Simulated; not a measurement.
The calculation used DFT PBE, scalar-relativistic, plane waves, PAW. All cells share a 420 eV cutoff and Γ-centred k meshes spaced at most about 0.3 Å⁻¹ (about 0.25 or finer for metals, 2π included). No spin polarisation.

All energies are static (0 K, no zero-point motion).

Two relaxed structures of Rb₃As:

A.

```yaml
crystal:
  lattice:
    - [6.05292, 0.00000, 0.00000]
    - [0.00000, 8.30902, 0.00000]
    - [0.00000, 0.00000, 6.50918]
  atoms:
    - { symbol: Rb, position: [0.00000, 0.24546, 0.19119] }
    - { symbol: Rb, position: [0.00000, 0.75454, 0.19119] }
    - { symbol: Rb, position: [0.50000, 0.74546, 0.80881] }
    - { symbol: Rb, position: [0.50000, 0.25454, 0.80881] }
    - { symbol: Rb, position: [0.50000, 0.00000, 0.37432] }
    - { symbol: Rb, position: [0.00000, 0.50000, 0.62568] }
    - { symbol: As, position: [0.00000, 0.00000, 0.71190] }
    - { symbol: As, position: [0.50000, 0.50000, 0.28810] }
```

B.

```yaml
crystal:
  lattice:
    - [8.53949, 0.00000, 0.00000]
    - [-4.26975, 7.39542, 0.00000]
    - [0.00000, 0.00000, 5.78124]
  atoms:
    - { symbol: Rb, position: [0.80916, 0.61831, 0.75000] }
    - { symbol: Rb, position: [0.80916, 0.19084, 0.75000] }
    - { symbol: Rb, position: [0.38169, 0.19084, 0.75000] }
    - { symbol: Rb, position: [0.61831, 0.80916, 0.25000] }
    - { symbol: Rb, position: [0.19084, 0.80916, 0.25000] }
    - { symbol: Rb, position: [0.19084, 0.38169, 0.25000] }
    - { symbol: As, position: [0.66667, 0.33333, 0.25000] }
    - { symbol: As, position: [0.33333, 0.66667, 0.75000] }
```

Question: Which is lower in energy, and by how much?

Answer: A is lower, by 53 meV/atom. A has space group Pmmn (No. 59), 40.9 Å³/atom and a gap of 0.12 eV on its mesh; B has the Ni3Sn (D0_19) type, space group P6_3/mmc (No. 194), 45.6 Å³/atom and no gap. Counting Rb atoms around As (those within 1.25 times the shortest such distance or 1.15 times the sum of covalent radii; a plus sign parts nearer from farther groups), A has As 12 and B has As 6+6. The denser one is the lower, and pressure would at first widen the difference. Both come from invented guesses. The lowest form computed isn't among them: it has the Na3As type, space group P6_3/mmc (No. 194), 44.8 Å³/atom, is reached from a cell as deposited in COD and lies 44 meV/atom below the best shown.

Kohn–Sham gaps at this level usually fall short of measured ones. Cells relaxed within their symmetry can be saddle points. Some types were kept out of the candidates beforehand, so the set may lack a known form.
